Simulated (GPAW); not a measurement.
LiBr in GPAW: convergence with density grid spacing (A)

The system is LiBr.

```
Br Li
1.0
     0.00000    2.75065    2.75065
     2.75065    0.00000    2.75065
     2.75065    2.75065    0.00000
Br Li
1 1
Direct
  0.50000 0.50000 0.50000
  0.00000 0.00000 0.00000
```

```yaml
Program: GPAW 26.7.0
Task: convergence study
Functional: r2SCAN
Potentials_or_basis: GPAW PAW data sets (gpaw-data 1.2.1)
Cutoff: 800 eV
Basis: pw
Grid_spacing: 0.24 Å
k_mesh: 8 × 8 × 8
Occupations: fermi-dirac, width 0.05 eV
Spin: no spin polarisation
```

These are the settings of the first run; the series varies density grid spacing (A), with any setting tied to it.

Hardware: 1 thread of Intel(R) Xeon(R) Platinum 8488C (Sapphire Rapids) (shared host).

```csv
density grid spacing (A),"energy less the tightest run, at zero smearing (meV/atom)",SCF cycles,CPU time (s),peak memory (GiB)
0.24,-0.14,14,21,0.19
0.2,-0.10,14,17,0.2
0.17,0.01,14,32,0.2
0.15,-0.01,14,51,0.22
0.13,0.00,14,53,0.23
0.11,0.00,14,85,0.26
0.09,0.00,14,200,0.34
```

Against the tightest run, the energy stays within 1 meV/atom from 0.24 on. The tightest run that finished is the yardstick and may itself not be fully converged.
